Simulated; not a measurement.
A run of the program is set up as follows.

Contents of input.yaml:

```yaml
crystal:
  lattice:
    - [3.9935904432, 0.0, 0.0]
    - [-1.9967952216, 3.4585507761, 0.0]
    - [0.0, 0.0, 6.58610919]
  atoms:
    - { symbol: As, position: [0.6666666667, 0.3333333333, 0.8740159] }
    - { symbol: As, position: [0.3333333333, 0.6666666667, 0.3740159] }
    - { symbol: Ga, position: [0.6666666667, 0.3333333333, 0.4999841] }
    - { symbol: Ga, position: [0.3333333333, 0.6666666667, 0.9999841] }
kpoints:
  mp_grid: { grid: [8, 8, 4] }
scf:
  occupations: { method: fermi_dirac, width: 0.05 }
hamiltonian:
  xc: pbe
  pseudopotentials: { kind: all_electron, datasets: crystal }
output:
  forces: true
  stress: true
  eigenvalues: true
  efg: {}
  elf: true
  volumetric_format: npy
```

Potentials or basis: all-electron PAW datasets made for the crystal.

Launch:

```bash
$ dft run input.yaml --threads 2 --pin off --max-ram 6144MiB --backend cpu --events-out ev --progress --plain --runs-dir out
```

Problem. Estimate the largest force.

Solution. 0.014 eV/Å.

Problem. Predict the pressure.

Solution. 2.7 GPa.

Stress tensor (GPa, compression positive):
```
2.78 0.00 0.00
0.00 2.78 0.00
0.00 0.00 2.67
```

Timing: the run behind this (4 atoms in its input) took 8.5 s on 2 threads of Arm Neoverse V2, with a peak memory of 0.75 GiB. The host was shared, and the program was a development build.
